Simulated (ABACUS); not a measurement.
Crystal: NbRu.

```
Ru Nb
1.0
     3.00000    0.00000    0.00000
     0.00000    3.00000    0.00000
     0.00000    0.00000    3.38000
Ru Nb
1 1
Direct
  0.50000 0.50000 0.50000
  0.00000 0.00000 0.00000
```

```yaml
Program: ABACUS 3.10.1
Task: single point
Functional: PBE
Potentials_or_basis: PseudoDojo NC SR 0.4.1 PBE standard
Cutoff: 1361 eV
Density_cutoff: 5442 eV
Basis: DZP LCAO (the cutoffs set its grid)
k_mesh: 9 × 9 × 8
Occupations: fermi-dirac, width 0.05 eV
Spin: no spin polarisation
```

On this cell: pressure 14.0 GPa; largest force under 0.003 eV/Å; band gap on the k mesh none (metal or under the smearing width).

The same run follows on a disturbed copy (atoms moved at random, drawn with an rms of 0.05 Å):

```
Ru Nb
1.0
     3.00000    0.00000    0.00000
     0.00000    3.00000    0.00000
     0.00000    0.00000    3.38000
Ru Nb
1 1
Direct
  0.49761 0.51163 0.51026
  0.98821 0.99685 0.99057
```

What changes?

The energy (extrapolated to zero smearing) moves by +9.4 meV/atom; pressure 14.6 GPa; largest force 0.441 eV/Å; band gap on the k mesh none (metal or under the smearing width).

Forces in eV/Å, atoms in the order of the input:
```
Ru  -0.158 -0.244 -0.332
Nb   0.158  0.244  0.332
```

Stress tensor (GPa, compression positive):
```
15.60  0.06  0.05
 0.06 15.38  0.08
 0.05  0.08 12.90
```

Caveats: the atomic orbitals were generated for these runs and aren't a published set; the basis of atomic orbitals isn't converged, which shifts pressures, moduli and gaps.

Of two timed runs behind this (PBE single point; inputs of 2 atoms), the shorter took 5.5 s of wall time and the longer 9.4 s, on 4 MPI ranks of Intel Xeon Platinum 8581C (Emerald Rapids). Launch command: `OMP_NUM_THREADS=1 mpirun -np 4 abacus > log`. The hosts were shared with other jobs, which can slow a run.
